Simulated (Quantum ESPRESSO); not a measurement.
# Mo2C (P-3m1) in Quantum ESPRESSO: reference runs

Reference runs on Mo2C: the cell as given and a disturbed copy.

All numbers are computed with Quantum ESPRESSO 7.5; they aren't measurements. Logs are shortened: lines on timing, memory, paths and dates and some standing lists are left out, and cuts for length are marked.

### Step 1. Starting point

The structure is trigonal, space group P-3m1 (No. 164). The conventional cell has a = 3.056 Å, b = 3.056 Å, c = 4.639 Å, α = 90.00°, β = 90.00°, γ = 120.00°. Around Mo (site symmetry 3m) lie 3 C at 2.11 Å. Around C (site symmetry -3m) lie 6 Mo at 2.11 Å.

The cell comes from a database or a generator and needn't be the stable form of this composition.

### Step 2. Single point, PBE

pw.in

```
&CONTROL
  calculation = 'scf'
  prefix = 'pwscf'
  outdir = './tmp'
  pseudo_dir = './pseudo'
  tprnfor = .true.
  tstress = .true.
  disk_io = 'low'
/
&SYSTEM
  ibrav = 0
  nat = 3
  ntyp = 2
  ecutwfc = 60
  ecutrho = 440
  nbnd = 24
  occupations = 'smearing'
  smearing = 'fd'
  degauss = 0.00367493
/
&ELECTRONS
  conv_thr = 6d-10
  electron_maxstep = 120
  mixing_beta = 0.5
/
ATOMIC_SPECIES
Mo    95.9500 Mo_ONCV_PBE-1.0.oncvpsp.upf
C     12.0110 C.pbe-n-kjpaw_psl.1.0.0.UPF
CELL_PARAMETERS angstrom
   3.0560497016    0.0000000000    0.0000000000
  -1.5280248508    2.6466166768    0.0000000000
   0.0000000000    0.0000000000    4.6389568500
ATOMIC_POSITIONS crystal
Mo     0.6666666667    0.3333333333    0.7502315700
Mo     0.3333333333    0.6666666667    0.2497684300
C      0.0000000000    0.0000000000    0.5000000000
K_POINTS automatic
10 10 6 0 0 0
```

pp_density.in

```
&INPUTPP
  prefix = 'pwscf'
  outdir = './tmp'
  filplot = 'density.dat'
  plot_num = 0
/
&PLOT
  nfile = 1
  filepp(1) = 'density.dat'
  iflag = 3
  output_format = 6
  fileout = 'density.cube'
/
```

pp_potential.in

```
&INPUTPP
  prefix = 'pwscf'
  outdir = './tmp'
  filplot = 'potential.dat'
  plot_num = 11
/
&PLOT
  nfile = 1
  filepp(1) = 'potential.dat'
  iflag = 3
  output_format = 6
  fileout = 'potential.cube'
/
```

Potentials or basis: SSSP 1.3 efficiency PBE.

The run is started by

```sh
OMP_NUM_THREADS=1 pw.x -in pw.in > pw.out
OMP_NUM_THREADS=1 pp.x -in pp_density.in > pp_density.out
OMP_NUM_THREADS=1 pp.x -in pp_potential.in > pp_potential.out
```

pw.out:

```text
This program is part of the open-source Quantum ESPRESSO suite
     for quantum simulation of materials; please cite
         "P. Giannozzi et al., J. Phys.:Condens. Matter 21 395502 (2009);
         "P. Giannozzi et al., J. Phys.:Condens. Matter 29 465901 (2017);
         "P. Giannozzi et al., J. Chem. Phys. 152 154105 (2020);
     in publications or presentations arising from this work. More details at

     file C.pbe-n-kjpaw_psl.1.0.0.UPF: wavefunction(s)  2S 2P renormalized
     Message from routine setup:
     using ibrav=0 with symmetry is DISCOURAGED, use correct ibrav instead

     G-vector sticks info
     --------------------
     sticks:   dense  smooth     PW     G-vecs:    dense   smooth      PW
     Sum        1015     559    163                39473    15901    2621

     Using Slab Decomposition

     bravais-lattice index     =            0
     lattice parameter (alat)  =       5.7751  a.u.
     unit-cell volume          =     253.2027 (a.u.)^3
     number of atoms/cell      =            3
     number of atomic types    =            2
     number of electrons       =        32.00
     number of Kohn-Sham states=           24
     kinetic-energy cutoff     =      60.0000  Ry
     charge density cutoff     =     440.0000  Ry
     scf convergence threshold =      6.0E-10
     mixing beta               =       0.5000
     number of iterations used =            8  plain     mixing
     Exchange-correlation= SLA  PW   PBX  PBC
                           (   1   4   3   4   0   0   0)

     celldm(1)=   5.775097  celldm(2)=   0.000000  celldm(3)=   0.000000
     celldm(4)=   0.000000  celldm(5)=   0.000000  celldm(6)=   0.000000

     crystal axes: (cart. coord. in units of alat)
               a(1) = (   1.000000   0.000000   0.000000 )
               a(2) = (  -0.500000   0.866025   0.000000 )
               a(3) = (   0.000000   0.000000   1.517959 )

     reciprocal axes: (cart. coord. in units 2 pi/alat)
               b(1) = (  1.000000  0.577350 -0.000000 )
               b(2) = (  0.000000  1.154701  0.000000 )
               b(3) = (  0.000000 -0.000000  0.658780 )

     PseudoPot. # 1 for Mo read from file:
     Mo_ONCV_PBE-1.0.oncvpsp.upf
     Pseudo is Norm-conserving, Zval = 14.0
     Generated using ONCVPSP code by D. R. Hamann
     Using radial grid of 1526 points,  6 beta functions with:
                l(1) =   0
                l(2) =   0
                l(3) =   1
                l(4) =   1
                l(5) =   2
                l(6) =   2

     PseudoPot. # 2 for C  read from file:
     C.pbe-n-kjpaw_psl.1.0.0.UPF
     Pseudo is Projector augmented-wave + core cor, Zval =  4.0
     Generated using "atomic" code by A. Dal Corso  v.5.1
     Shape of augmentation charge: PSQ
     Using radial grid of 1073 points,  4 beta functions with:
                l(1) =   0
                l(2) =   0
                l(3) =   1
                l(4) =   1
     Q(r) pseudized with 0 coefficients

     atomic species   valence    mass     pseudopotential
     Mo               14.00    95.95000     Mo( 1.00)
     C                 4.00    12.01100     C ( 1.00)

     12 Sym. Ops., with inversion, found

   Cartesian axes

     site n.     atom                  positions (alat units)
         1        Mo     tau(   1) = (   0.5000000   0.2886751   1.1388204  )
         2        Mo     tau(   2) = (  -0.0000000   0.5773503   0.3791381  )
         3        C      tau(   3) = (   0.0000000   0.0000000   0.7589793  )

     number of k points=    72  Fermi-Dirac smearing, width (Ry)=  0.0037
                       cart. coord. in units 2pi/alat
        k(    1) = (   0.0000000   0.0000000   0.0000000), wk =   0.0033333
        k(    2) = (   0.0000000   0.0000000   0.1097966), wk =   0.0066667
        k(    3) = (   0.0000000   0.0000000   0.2195932), wk =   0.0066667
        k(    4) = (   0.0000000   0.0000000  -0.3293898), wk =   0.0033333
        k(    5) = (   0.0000000   0.1154701   0.0000000), wk =   0.0200000
        k(    6) = (   0.0000000   0.1154701   0.1097966), wk =   0.0200000
[... 64 lines left out ...]
        k(   71) = (  -0.2000000   0.4618802  -0.1097966), wk =   0.0400000
        k(   72) = (  -0.2000000   0.4618802  -0.2195932), wk =   0.0400000

     Dense  grid:    39473 G-vectors     FFT dimensions: (  40,  40,  60)

     Smooth grid:    15901 G-vectors     FFT dimensions: (  30,  30,  45)

     Initial potential from superposition of free atoms

     starting charge      31.9980, renormalised to      32.0000
     Starting wfcs are   24 randomized atomic wfcs

     Self-consistent Calculation

     iteration #  1     ecut=    60.00 Ry     beta= 0.50
     Davidson diagonalization with overlap
     ethr =  1.00E-02,  avg # of iterations =  4.0

     total energy              =    -292.51090020 Ry
     estimated scf accuracy    <       0.56305217 Ry

     iteration #  2     ecut=    60.00 Ry     beta= 0.50
     Davidson diagonalization with overlap
     ethr =  1.76E-03,  avg # of iterations =  2.0

     total energy              =    -292.65005545 Ry
     estimated scf accuracy    <       0.57640187 Ry

     iteration #  3     ecut=    60.00 Ry     beta= 0.50
     Davidson diagonalization with overlap
     ethr =  1.76E-03,  avg # of iterations =  2.0
[... 29 lines left out ...]
     total energy              =    -292.75126303 Ry
     estimated scf accuracy    <       0.00000014 Ry

     iteration #  8     ecut=    60.00 Ry     beta= 0.50
     Davidson diagonalization with overlap
     ethr =  4.24E-10,  avg # of iterations =  2.0

     total energy              =    -292.75126306 Ry
     estimated scf accuracy    <       0.00000001 Ry

     iteration #  9     ecut=    60.00 Ry     beta= 0.50
     Davidson diagonalization with overlap
     ethr =  3.62E-11,  avg # of iterations =  2.0

     End of self-consistent calculation

          k = 0.0000 0.0000 0.0000 (  1959 PWs)   bands (ev):

   -41.5746 -41.4097 -16.1481 -15.4382 -15.4382 -15.2904 -15.2904 -15.1347
     6.9250  12.7588  14.9705  14.9705  17.5105  18.7185  18.7480  18.7480
    18.9363  18.9363  20.5423  20.5423  22.0369  26.8559  26.8559  27.7685

          k = 0.0000 0.0000 0.1098 (  1965 PWs)   bands (ev):

   -41.5638 -41.4208 -16.0849 -15.4284 -15.4284 -15.3003 -15.3003 -15.2056
     7.0212  12.7034  14.8856  14.8856  17.4613  18.4710  18.4721  18.4721
    19.2670  19.2670  20.8849  20.8849  22.5038  26.3546  26.3546  27.0296

          k = 0.0000 0.0000 0.2196 (  1978 PWs)   bands (ev):

   -41.5342 -41.4510 -15.9111 -15.4015 -15.4015 -15.3946 -15.3275 -15.3275
     7.2254  12.5647  14.7375  14.7375  17.3780  18.0738  18.0738  18.1243
    20.0791  20.0791  21.3197  21.3197  23.3016  25.3640  25.3640  26.0357
[... 91 lines left out ...]
          k = 0.0000 0.4619 0.2196 (  1994 PWs)   bands (ev):

   -41.4541 -41.4172 -16.0375 -15.9632 -15.5538 -15.5237 -15.4052 -15.3218
     7.9429  12.8079  14.6250  14.9716  15.9365  17.7399  18.7727  20.3300
    20.9966  21.1917  21.6042  21.8355  23.8739  25.6612  27.3352  28.4224

          k = 0.0000 0.4619-0.3294 (  1992 PWs)   bands (ev):

   -41.4384 -41.4329 -16.0528 -16.0063 -15.5003 -15.4597 -15.4045 -15.3795
     7.8729  12.9748  14.5807  15.1801  16.4313  17.6877  18.3634  19.5324
    20.6884  21.2203  21.5792  21.7585  23.7072  26.5071  28.0537  29.0767

          k = 0.0000-0.5774 0.0000 (  1984 PWs)   bands (ev):

   -41.4569 -41.4024 -16.0124 -15.8121 -15.7201 -15.6335 -15.3955 -15.3468
     7.9992  12.9800  14.6669  14.9227  15.1791  17.3218  18.7368  21.1343
    21.9551  22.4954  22.5434  22.8234  23.1490  23.6325  27.2350  28.7792

          k = 0.0000-0.5774 0.1098 (  1992 PWs)   bands (ev):

   -41.4533 -41.4060 -16.0579 -15.8710 -15.6407 -15.6153 -15.3665 -15.3660
     7.9750  12.9414  14.7633  14.7815  15.5040  17.4920  18.6962  20.9069
    21.5340  22.0750  22.2146  22.7460  23.0347  24.6825  27.5848  28.3328

          k = 0.0000-0.5774 0.2196 (  2000 PWs)   bands (ev):

   -41.4434 -41.4158 -16.1011 -15.9847 -15.5656 -15.4995 -15.4175 -15.3429
     7.9290  12.8711  14.5835  15.0428  16.0871  17.8493  18.6252  20.0170
    21.1927  21.4614  22.0807  22.6235  22.7701  25.9398  27.7682  28.4648

          k = 0.0000-0.5774-0.3294 (  1996 PWs)   bands (ev):

   -41.4317 -41.4275 -16.0931 -16.0570 -15.5134 -15.4706 -15.4012 -15.3728
     7.9073  12.8356  14.5250  15.1955  16.3694  18.1613  18.5267  19.5897
    20.6827  21.5044  22.0161  22.5909  22.6070  26.4796  27.6136  29.1238

          k = 0.1000 0.1732 0.0000 (  1971 PWs)   bands (ev):

   -41.5475 -41.4034 -16.0653 -15.5732 -15.5323 -15.4051 -15.3121 -15.1780
     7.3171  13.4466  13.9273  15.0181  17.3519  17.4563  18.3484  18.6682
    19.3330  19.6165  21.2715  21.9810  23.4952  25.9846  26.4447  29.7038

          k = 0.1000 0.1732 0.1098 (  1974 PWs)   bands (ev):

   -41.5380 -41.4131 -16.0229 -15.5507 -15.5296 -15.4325 -15.3249 -15.2101
     7.3705  13.3812  14.0356  14.9560  16.9809  17.7463  18.3645  18.5800
    19.2535  19.8829  21.4519  21.7696  23.9554  25.2326  26.6364  28.8335

          k = 0.1000 0.1732 0.2196 (  1977 PWs)   bands (ev):
[... 263 lines left out ...]
          k =-0.2000 0.4619-0.1098 (  1992 PWs)   bands (ev):

   -41.4535 -41.4058 -15.9691 -15.8419 -15.7039 -15.5777 -15.4881 -15.3459
     7.9950  13.5078  14.4044  14.9772  16.3823  16.8055  17.6399  20.0734
    21.3004  21.5663  22.4591  23.1922  23.5620  25.1852  27.8775  29.5009

          k =-0.2000 0.4619-0.2196 (  1988 PWs)   bands (ev):

   -41.4435 -41.4158 -16.0153 -15.9117 -15.7021 -15.5618 -15.4250 -15.3048
     7.9945  13.5643  14.1426  14.8450  17.0370  17.2369  17.8650  19.1280
    20.7606  21.6247  22.4564  22.6787  23.8699  25.6646  28.2360  29.1435

     the Fermi energy is    19.9754 ev

!    total energy              =    -292.75126306 Ry
     estimated scf accuracy    <          1.1E-10 Ry
     smearing contrib. (-TS)   =      -0.00118256 Ry
     internal energy E=F+TS    =    -292.75008050 Ry

     The total energy is F=E-TS. E is the sum of the following terms:
     one-electron contribution =     -44.04637546 Ry
     hartree contribution      =      40.82420718 Ry
     xc contribution           =     -35.94194319 Ry
     ewald contribution        =    -247.41169663 Ry
     one-center paw contrib.   =      -6.17427240 Ry

     convergence has been achieved in   9 iterations

     Forces acting on atoms (cartesian axes, Ry/au):

     atom    1 type  1   force =    -0.00000000   -0.00000000    0.00228795
     atom    2 type  1   force =     0.00000000   -0.00000000   -0.00228795
     atom    3 type  2   force =    -0.00000000    0.00000000    0.00000000

     Total force =     0.003236     Total SCF correction =     0.000023

     Computing stress (Cartesian axis) and pressure

          total   stress  (Ry/bohr**3)                   (kbar)     P=       17.66
   0.00007258   0.00000000   0.00000000           10.68        0.00        0.00
   0.00000000   0.00007258   0.00000000            0.00       10.68        0.00
   0.00000000   0.00000000   0.00021490            0.00        0.00       31.61

=------------------------------------------------------------------------------=
   JOB DONE.
=------------------------------------------------------------------------------=
```

Run time: 42 s. Hardware: 1 thread of Arm Neoverse V2, shared host; peak memory 0.13 GiB.

What came out:

- Free energy: -3983.0838 eV
- Pressure: 1.8 GPa
- Largest force: 0.059 eV/Å
- Band gap on the k mesh: none (metal or under the smearing width)

Forces on the atoms (eV/Å):
```
Mo   0.000  0.000  0.059
Mo   0.000  0.000 -0.059
C    0.000  0.000  0.000
```

Stress tensor (GPa, compression positive):
```
1.07 0.00 0.00
0.00 1.07 0.00
0.00 0.00 3.16
```

(Continued in part 2 of 2.)
